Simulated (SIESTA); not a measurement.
Runs of SIESTA 5.4.2 on CsI. It takes space group Pm-3m (No. 221, cubic). The conventional cell has a = 4.567 Å, b = 4.567 Å, c = 4.567 Å, α = 90.00°, β = 90.00°, γ = 90.00°. Cs (site symmetry m-3m) has 8 I at 3.95 Å as nearest neighbours. I (site symmetry m-3m) has 8 Cs at 3.95 Å as nearest neighbours. 

```tsv
task	level	potentials or basis	spin	cell	k mesh	optimiser	force tolerance	energy shift	gap on the mesh (eV)	pressure (GPa)
band structure	AM05	PseudoDojo 0.4 standard (PBEsol files), DZP (energy shift 0.003 Ry; two zetas on semicore shells; d shell added on Cs)	off	as given	6 × 6 × 6	-	-	0.003 Ry	4.00	(a)
relaxation of cell and atoms	PBEsol	PseudoDojo 0.4 standard (PBEsol files), DZP (energy shift 0.003 Ry; two zetas on semicore shells; d shell added on Cs)	off	relaxed	6 × 6 × 6	CG	0.01 eV/Å	0.003 Ry	4.02	0.0
band structure	PBE	PseudoDojo 0.4 standard (PBE files, fully relativistic), DZP (energy shift 0.003 Ry; two zetas on semicore shells; d shell added on Cs)	non-collinear, zero start, SOC	as given	4 × 4 × 4	-	-	0.003 Ry	3.76	(b)
band structure	PBE	PseudoDojo 0.4 standard (PBE files), TZP (energy shift 0.01 Ry; d shell added on Cs)	off	as given	6 × 6 × 6	-	-	0.01 Ry	3.91	-0.1
```

Alike in all rows: smearing fermi-dirac 0.05 eV; grid cutoff 500 Ry.

Question: Estimate the missing entries.

Answer: (a) 0.2; (b) 0.6.

Caveats: the basis of atomic orbitals isn't converged, which shifts pressures, moduli and gaps; spin-orbit coupling is left out, which moves the levels of the heavy elements (some runs); the potentials were made for another functional, which shifts forces and pressure (some runs); semicore shells carry a single zeta, which can move pressures by several GPa and volumes by a few percent (some runs).

A k mesh can miss the band edges, and rows without SOC leave out spin-orbit coupling on Cs, I.

Wall times with 2 atoms in the input: PBE band structure, 15 s; AM05 band structure, 16 s; PBE band structure with spin-orbit coupling, 27 s; PBEsol cell relaxation, 47 s. They ran on one thread of AMD EPYC 9R45 (Zen 5). Launch command of the longest: `siesta CsI.fdf > CsI.out 2>&1`. Each time covers all that its run computed. The hosts were shared with other jobs, which can slow a run.
